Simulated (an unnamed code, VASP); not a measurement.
## EuO: VASP and the unnamed code over several settings

```
CELL_PARAMETERS angstrom
0.00000 2.51945 2.51945
2.51945 0.00000 2.51945
2.51945 2.51945 0.00000
ATOMIC_POSITIONS crystal
Eu 0.00000 0.00000 0.00000
O 0.50000 0.50000 0.50000
```

Change from the starting cell: volume scaled by 0.94.

Single points on this cell with VASP 6.6.1 and the unnamed code. Each row is one pair of runs. Alike in all rows: spin: collinear, ferromagnetic start; k mesh: 9 × 9 × 9; smearing: fermi-dirac, width 0.05 eV; VASP's potentials, cutoff: VASP PAW PBE potentials, release 64 (Eu, O), 520 eV.

| level | unnamed code's potentials, cutoff | gap on the k mesh at the Fermi level (eV), VASP | gap on the k mesh at the Fermi level (eV), the unnamed code | pressure (GPa), VASP | pressure (GPa), the unnamed code | net moment per atom (μB), VASP | net moment per atom (μB), the unnamed code |
| --- | --- | --- | --- | --- | --- | --- | --- |
| PBE | unnamed-code PAW, 420 eV | none | none | 1.1 | 1.4 | 3.47 | 3.47 |
| PBE | SSSP precision PAW, 1020 eV | none | ? | 1.1 | ? | 3.47 | ? |
| PBEsol | unnamed-code PAW, 420 eV | none | none | -4.7 | -4.4 | 3.46 | 3.46 |

Task: Fill in what the unnamed code gave in row 2.

Result: gap on the k mesh at the Fermi level (eV): none; pressure (GPa): 1.4; net moment per atom (μB): 3.46.

A gap of «none» marks a metal or a gap that the smearing closes.

Caveats: spin-orbit coupling is left out, which moves the levels of the heavy elements (some rows); a cell with one magnetic atom can't hold antiferromagnetic order, which such compounds often take (some rows); without U or exact exchange the f levels are misplaced, which can close gaps and shift moments and volumes (some rows); the PAW data sets were made with another functional, which shifts forces and pressure a little (VASP); the pressure holds a Pulay correction of +0.5 GPa for the finite cutoff (unnamed code); the PAW data sets come from PBE, with cores solved anew for the run's functional, which leaves a small shift of forces and pressure (unnamed code).

Wall times: PBE single point in the unnamed code (2 runs), 2.4 to 3.7 s each on 1 to 2 threads; PBEsol single point in the unnamed code, 6.8 s on one thread. They ran on various AMD EPYC and Intel Xeon processors. The hosts were shared with other jobs. The unnamed code was a development build.
